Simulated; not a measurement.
Runs of the unnamed code on Ge. Symmetry: I4_1/amd, No. 141, tetragonal system. The conventional cell has a = 5.149 Å, b = 5.149 Å, c = 2.795 Å, α = 90.00°, β = 90.00°, γ = 90.00°. Around Ge (site symmetry -4m2) lie 6 Ge at 2.67 to 2.79 Å. This isn't the form of Ge at room conditions, which is diamond.

| task | level | potentials or basis | spin | cell | k mesh | cutoff (eV) | smearing | basis error allowed | pressure (GPa) | V0 of scaled cells (Å³/atom) | relaxed volume (Å³/atom) | B0 (GPa) |
| --- | --- | --- | --- | --- | --- | --- | --- | --- | --- | --- | --- | --- |
| band structure | r2SCAN | all-electron LAPW, scalar-relativistic | off | as given | 11 × 11 × 11 | 254 | fermi-dirac 0.05 eV | 0.001 eV/atom | 0.6 | - | - | - |
| equation of state | PBEsol | all-electron LAPW, scalar-relativistic | off | as given | 11 × 11 × 11 | - | fermi-dirac 0.05 eV | 0.0005 eV/atom | - | 18.39 | - | 78 |
| band structure | LDA | all-electron LAPW, scalar-relativistic | off | the cell as VASP's run set it | 11 × 11 × 11 | 255 | gaussian 0.05 eV | 0.001 eV/atom | -2.4 | - | - | - |
| band structure | LDA | all-electron LAPW, relativistic spinors | SOC, no magnetisation | as given | 8 × 8 × 8 | 255 | fermi-dirac 0.05 eV | 0.001 eV/atom | -2.6 | - | - | - |
| relaxation of cell and atoms | PBEsol | all-electron LAPW, scalar-relativistic | off | relaxed | 11 × 11 × 11 | - | fermi-dirac 0.05 eV | 0.001 eV/atom | 0.0 | - | 18.39 | - |
| band structure | PBEsol | all-electron LAPW, scalar-relativistic | off | as given | 11 × 11 × 11 | 255 | fermi-dirac 0.05 eV | 0.001 eV/atom | -0.6 | - | - | - |
| band structure | LDA | all-electron LAPW, scalar-relativistic | off | as given | 11 × 11 × 11 | 255 | fermi-dirac 0.05 eV | 0.001 eV/atom | -2.4 | - | - | - |
| equation of state | LDA | all-electron LAPW, scalar-relativistic | off | as given | 11 × 11 × 11 | - | fermi-dirac 0.05 eV | 0.001 eV/atom | - | (c) | - | (a) |
| band structure | LDA | all-electron LAPW, relativistic spinors | SOC, no magnetisation | as given | 8 × 8 × 8 | 255 | gaussian 0.1 eV | 0.001 eV/atom | -2.6 | - | - | - |
| relaxation of cell and atoms | LDA | all-electron LAPW, scalar-relativistic | off | relaxed | 11 × 11 × 11 | - | fermi-dirac 0.05 eV | 0.001 eV/atom | 0.0 | - | (b) | - |
| relaxation of cell and atoms | BLYP | all-electron LAPW, scalar-relativistic | off | relaxed | 11 × 11 × 11 | - | fermi-dirac 0.05 eV | 0.001 eV/atom | 0.0 | - | 21.30 | - |
| band structure | BLYP | all-electron LAPW, scalar-relativistic | off | as given | 11 × 11 × 11 | 255 | fermi-dirac 0.05 eV | 0.001 eV/atom | 9.7 | - | - | - |

**Question.** Fill in the values left out.

**Answer.** (a) 82; (b) 17.95; (c) 17.95.

Caveats: the cell was scaled at fixed shape and fractional positions, which overstates the stiffness of a crystal with free parameters, most of all of layers and chains (some runs); the k mesh is thin for a metal, which can move the energy by tens of meV per atom (some runs).

Not every run made on this cell is shown here.

Cost: 12 timed runs behind this (inputs of 2 atoms) needed 21 s to 5.1 min of wall time each (median 54 s), on one thread of various Arm Neoverse and Intel Xeon processors. Among them: BLYP band structure, 21 s; PBEsol band structure, 32 s; PBEsol cell relaxation, 42 s; BLYP cell relaxation, 65 s; LDA band structure with spin-orbit coupling (2 runs), 2.1 to 2.2 min each; LDA equation of state, 5.1 min. The times give a sense of scale, and aren't a controlled comparison. The hosts were shared, so the times are rough. The unnamed code was a development build.
